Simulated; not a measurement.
**Ni3Te4: properties at the relaxed cell**

Aim: for Ni3Te4, compare with the cell as listed and fit an equation of state.

Method: DFT PBE, scalar-relativistic, plane waves, PAW.

1 further run of the same task is left out (set aside as unsound or not needed).

## Step 1: Starting point

It takes space group C2/m (No. 12, monoclinic). Conventional cell: a = 12.661 Å, b = 3.994 Å, c = 6.767 Å, α = 90.00°, β = 122.30°, γ = 90.00°. Ni (site symmetry 2/m) has 6 Te at 2.66 to 2.67 Å and 2 Ni at 2.70 Å as nearest neighbours. Ni (site symmetry m) has 6 Te at 2.59 to 2.67 Å and 1 Ni at 2.70 Å as nearest neighbours. Te (site symmetry m) is surrounded by 4 Ni at 2.59 to 2.66 Å. Around Te (site symmetry m) lie 5 Ni at 2.67 Å.

Structure file:

```xyz
7
Lattice="6.3305 -1.9968 -0.0313 6.3305 1.9968 -0.0313 -3.5876 0.0000 5.7382" Properties=species:S:1:pos:R:3 pbc="T T T"
Ni    0.0000    0.0000    0.0000
Ni    2.3365    0.0000    1.3628
Ni    6.7370    0.0000    4.3128
Te   -1.2412    0.0000    4.4774
Te    6.9211    0.0000    1.6475
Te    2.1524    0.0000    4.0280
Te   10.3146    0.0000    1.1982
```

It goes back to an entry of the Materials Project, which need not be the stable form.

It is the result of an earlier relaxation at this level (volume 20.66 Å³/atom; gap on the mesh: none (metal)).

## Step 2: Back to the database's cell

Contents of input.yaml:

```yaml
crystal:
  lattice:
    - [6.3176238156, -1.97644255, 0.0]
    - [6.3176238156, 1.97644255, 0.0]
    - [-3.5521038404, 0.0, 5.6970593249]
  atoms:
    - { symbol: Ni, position: [0.0, 0.0, 0.0] }
    - { symbol: Ni, position: [0.25218933, 0.25218933, 0.23948145] }
    - { symbol: Ni, position: [0.74781067, 0.74781067, 0.76051855] }
    - { symbol: Te, position: [0.12400617, 0.12400617, 0.78326882] }
    - { symbol: Te, position: [0.6299372, 0.6299372, 0.29399797] }
    - { symbol: Te, position: [0.3700628, 0.3700628, 0.70600203] }
    - { symbol: Te, position: [0.87599383, 0.87599383, 0.21673118] }
basis:
  ecutwfc: 420
kpoints:
  mp_grid: { grid: [10, 10, 6] }
hamiltonian:
  xc: pbe
scf:
  occupations: { method: gaussian, width: 0.1 }
output:
  forces: true
  stress: true
  eigenvalues: true
  populations: true
```

Command:

```sh
> dft run input.yaml --threads 2 --pin off --max-ram 5120MiB --backend cpu --events-out ev --progress --plain --runs-dir out
```

Standard output, shortened:

```text
[...]
SCF converged after 8 iterations
Free energy (F): -45440.386162 eV
[...]
E sigma→0 (E₀):  -45440.375784 eV
Entropy (-TS):   -0.020756 eV (-2.965 meV/atom)
Fermi energy:    13.571021 eV
[...]
--- Forces (eV/Å), atoms counted from 1 ---
  atom   1  Ni    -0.00000000     0.00000000     0.00000000
  atom   2  Ni     0.00833523     0.00000000     0.03057872
  atom   3  Ni    -0.00833523    -0.00000000    -0.03057872
  atom   4  Te    -0.03769224    -0.00000000    -0.14213547
  atom   5  Te    -0.06736568     0.00000000     0.05922040
  atom   6  Te     0.06736568    -0.00000000    -0.05922040
  atom   7  Te     0.03769224     0.00000000     0.14213547
[...]
--- Stress (GPa, compression-positive) ---
        1.407732      -0.000000      -0.387071
       -0.000000       2.145949       0.000000
       -0.387073       0.000000       1.631769
  P = ⅓ Tr σ = 1.7285 GPa (17.285 kbar)
--- Band table (eV; the first three rows and the last of 172) ---
[...]
--- Löwdin populations: 7 sites ---
  site symbol       q [e]
     0     Ni     17.6242
     1     Ni     17.6068
     2     Ni     17.6068
     3     Te     16.0547
     4     Te     16.0973
     5     Te     16.0973
     6     Te     16.0547
  spilling = 0.007272 (of n_electrons = 118.000000)
```

Run time: 71 s. Hardware: 2 threads of Arm Neoverse V1, shared host; peak memory 1.3 GiB.

Site by site:

```csv
atom,Löwdin electrons
Ni1,17.62
Ni2,17.61
Ni3,17.61
Te4,16.05
Te5,16.10
Te6,16.10
Te7,16.05
```

The Löwdin counts miss 0.86 of the 118 electrons, which the atomic orbitals do not span, so they are no charges.

## Step 3: Atoms relaxed in the listed cell

input.yaml: that of step 2 with these lines changed.

```diff
@@ -25,2 +25,9 @@
   eigenvalues: true
-  populations: true
+  write_density: true
+  write_potential: true
+  elf: true
+  volumetric_format: npy
+relax:
+  adjacent_minimum: "off"
+  f_tol: 0.01
+  max_steps: 40
```

Command:

```sh
> dft run input.yaml --threads 2 --pin off --max-ram 5120MiB --backend cpu --events-out ev --progress --plain --runs-dir out
```

Standard output, shortened:

```text
[...]
relax step   4: F+E_penalty+E_count = -45440.38967637 eV  Δ(F+E_penalty+E_count) = -7.909e-5 eV  max|allowed force component| = 8.104e-3 eV/Å  Δτ_max = 0.0042 Å  (6 SCF iters, accepted)
SCF converged after 6 iterations
Free energy (F): -45440.389676 eV
[...]
E sigma→0 (E₀):  -45440.379301 eV
Entropy (-TS):   -0.020751 eV (-2.964 meV/atom)
Fermi energy:    13.564564 eV
[...]
--- Forces (eV/Å), atoms counted from 1 ---
  atom   1  Ni     0.00000000     0.00000000     0.00000000
  atom   2  Ni     0.00082471     0.00000000    -0.00384061
  atom   3  Ni    -0.00082471    -0.00000000     0.00384061
  atom   4  Te    -0.00810405    -0.00000000     0.00295659
  atom   5  Te     0.00075114    -0.00000000     0.00485423
  atom   6  Te    -0.00075114     0.00000000    -0.00485423
  atom   7  Te     0.00810405     0.00000000    -0.00295659
[...]
        1.117890      -0.000000      -0.367605
       -0.000000       1.887937       0.000000
       -0.367605       0.000000       1.331186
  P = ⅓ Tr σ = 1.4457 GPa (14.457 kbar)
--- Band table (eV; the first three rows and the last of 172) ---
[...]
--- Relaxed structure (4 steps of the walk, 3 accepted, 0 SCFs on fresh bases) ---
  F+E_penalty+E_count = -45440.38967637 eV   max|allowed force component| = 8.104e-3 eV/Å
  atoms:
    - { symbol: Ni, position: [-1.7400761863668673e-36, 1.7400761863668673e-36, 0.0] }
    - { symbol: Ni, position: [0.25199343182108125, 0.25199343182108125, 0.23955956099356082] }
    - { symbol: Ni, position: [0.7480065681789188, 0.7480065681789188, 0.7604404390064392] }
    - { symbol: Te, position: [0.12296620944791166, 0.12296620944791166, 0.780016316629161] }
    - { symbol: Te, position: [0.6293479856604309, 0.6293479856604309, 0.29464127306018734] }
    - { symbol: Te, position: [0.37065201433956896, 0.37065201433956896, 0.7053587269398125] }
    - { symbol: Te, position: [0.8770337905520882, 0.8770337905520882, 0.21998368337083876] }
```

Run time: 4.6 min. Hardware: 2 threads of Arm Neoverse V1, shared host; peak memory 1.3 GiB.

The maps below are laid out on this run's own conventional cell (a, b, c = 12.635, 3.953, 6.714 Å).

Density in a lattice plane of the grid's cell (edges 12.64 and 6.71 Å, at 0.000 of the third edge), which holds Ni and Te.

Ten even steps from ' ' (0.02 e/Å³) to '@' (60.88 e/Å³):
```
                                                
      ::..                          ++..        
                ..::              ..::          
                                                
                                                
                                                
            ::..              ::..              
          ..++                          ..::    
                                                
@@..                                          ..
```
Columns run along the first of these edges and rows up along the second, over one cell in 24 and 10 even steps from the bottom left corner. Atoms in the plane (fractional): Ni at (0.00, 0.00), Ni at (0.25, 0.24), Ni at (0.75, 0.76), Te at (0.12, 0.78), Te at (0.63, 0.29), Te at (0.37, 0.71), Te at (0.88, 0.22).

ELF in the same plane.

Ten even steps from '0' (0.02) to '9' (0.73):
```
327545413666510012222324
372015356226710223752322
761264461038301225522112
787731653585001222220002
442001578730003787510024
720002222210058535613778
721122552210383016446216
322325732201762265351027
342322221001566631454572
942677410012221001477624
```
Columns run along the first of these edges and rows up along the second, over one cell in 24 and 10 even steps from the bottom left corner. Atoms in the plane (fractional): Ni at (0.00, 0.00), Ni at (0.25, 0.24), Ni at (0.75, 0.76), Te at (0.12, 0.78), Te at (0.63, 0.29), Te at (0.37, 0.71), Te at (0.88, 0.22).

Both are smooth fields of the valence electrons: close to the nuclei they are not physical.

The highest ELF values outside the cores: 0.66 beside Te, off the lines to its neighbours, 1.3 Å from Te; 0.64 on the Te–Ni line, 1.2 Å from Te.

## Step 4: A run with other settings

Contents of input.yaml:

```yaml
crystal:
  lattice:
    - [6.3176238156, -1.97644255, 0.0]
    - [6.3176238156, 1.97644255, 0.0]
    - [-3.5521038404, 0.0, 5.6970593249]
  atoms:
    - { symbol: Ni, position: [0.0, 0.0, 0.0] }
    - { symbol: Ni, position: [0.2519934318, 0.2519934318, 0.239559561] }
    - { symbol: Ni, position: [0.7480065682, 0.7480065682, 0.760440439] }
    - { symbol: Te, position: [0.1229662094, 0.1229662094, 0.7800163166] }
    - { symbol: Te, position: [0.6293479857, 0.6293479857, 0.2946412731] }
    - { symbol: Te, position: [0.3706520143, 0.3706520143, 0.7053587269] }
    - { symbol: Te, position: [0.8770337906, 0.8770337906, 0.2199836834] }
basis:
  ecutwfc: 420
kpoints:
  mp_grid: { grid: [10, 9, 7] }
hamiltonian:
  xc: pbe
scf:
  occupations: { method: gaussian, width: 0.1 }
  max_iter: 75
output:
  forces: true
  eigenvalues: true
  stress: true
```

Command:

```sh
> dft run input.yaml --threads 2 --pin off --max-ram 5120MiB --backend cpu --events-out ev --progress --plain --runs-dir out
```

Standard output, shortened:

```text
Warning: crystal.symmetry: narrowed to the stabiliser of the k-point mesh — unitary ops 4 → 2; excluded 2 operations that carry a point of the 10×9×7 mesh (shift [0, 0, 0]) off the mesh (the run samples exactly the mesh kpoints.mp_grid names, as under crystal.symmetry.detect: false, and [...]
Warning: RAYON_NUM_THREADS=2 ignored (pool sized by the plan → 2); use --threads N
[...]
Pseudopotentials: kind: paw
Pseudopotential: Ni, paw, valence charge 18, recommended cutoff 420 eV (normal), Ni.paw
Pseudopotential: Te, paw, valence charge 16, recommended cutoff 420 eV (normal), Te.paw
Functional definition: PBE
[...]
Crystal: 7 atoms, lattice volume = 142.272 Å³
Basis set: ecut = 420 eV, 2773 PW (Γ), exchange–correlation on 90×90×90 points (8 copies of the dense FFT grid, shifted against one another)
Bands: 71, of which v1, the nominal top of the filled ones, is band 59 counted from 1 (58 counted from 0)
Symmetry: 2 space group operations
k-points: 316 of 630
[...]
SCF iter   1: F=—  HF=-45440.395476 eV  |F-HF|=—  |Δ(HF+E_count)|=         —  Δρ=3.92e-3  dr2=1.40e-2  ethr=1.77e-3  ⟨swp⟩=6.1  Hψ=82784  notcnv=0  defer=585
[...]
SCF iter   8: F=-45440.393177 eV  HF=-45440.393177 eV  |F-HF|=1.29e-8  |Δ(HF+E_count)|=   8.23e-9  Δρ=5.54e-6  dr2=2.42e-8  ethr=8.47e-11  ⟨swp⟩=10.9  Hψ=112424  notcnv=0
[...]
SCF converged after 8 iterations
Free energy (F): -45440.393177 eV
[...]
E sigma→0 (E₀):  -45440.383967 eV
Entropy (-TS):   -0.018420 eV (-2.631 meV/atom)
Fermi energy:    13.560591 eV
[...]
--- Forces (eV/Å), atoms counted from 1 ---
  atom   1  Ni     0.00000000     0.00000000     0.00000000
  atom   2  Ni    -0.00162100     0.00059555    -0.00663829
  atom   3  Ni     0.00162100    -0.00059555     0.00663829
  atom   4  Te    -0.00885865    -0.00335133    -0.00220103
  atom   5  Te     0.00090216    -0.00192044     0.00920319
  atom   6  Te    -0.00090216     0.00192044    -0.00920319
  atom   7  Te     0.00885865     0.00335133     0.00220103
[...]
--- Stress (GPa, compression-positive) ---
        1.098625       0.000187      -0.331408
        0.000187       1.847946       0.001755
       -0.331410       0.001754       1.370120
  P = ⅓ Tr σ = 1.4389 GPa (14.389 kbar)
--- Band table (eV; the first three rows and the last of 316) ---
[...]
```

Wall time 95 s (2 threads of Arm Neoverse V1, shared host); peak memory 2 GiB.

## Step 5: Checking the result

The run converged and reported no error, with warnings (symmetry narrowed by mesh). Its log warns: «crystal.symmetry: narrowed to the stabiliser of the k-point mesh — unitary ops 4 → 2; excluded 2 operations that carry a point of the 10×9×7 mesh (shift [0, 0 ...»

In the input, kpoints.mp_grid.grid is [10, 9, 7]. The risk: uneven k-mesh. No harm here: the energy lies within 1 meV an atom of the sound run's.

The way back: set kpoints.mp_grid.grid to [10, 10, 6].

```csv
run,ending,energy change,pressure (GPa),gap (eV),force (eV/Å),cycles,time
step 3,converged,0,1.4,0.00,0.01,-,4.6 min
altered,converged,-0.5 meV/atom,1.4,0.00,0.01,8,95 s
```

Changing the k-point mesh moves the energy by -0.5 meV/atom. Sampling errors of the energy have no fixed sign.

(Continued in part 2 of 2.)
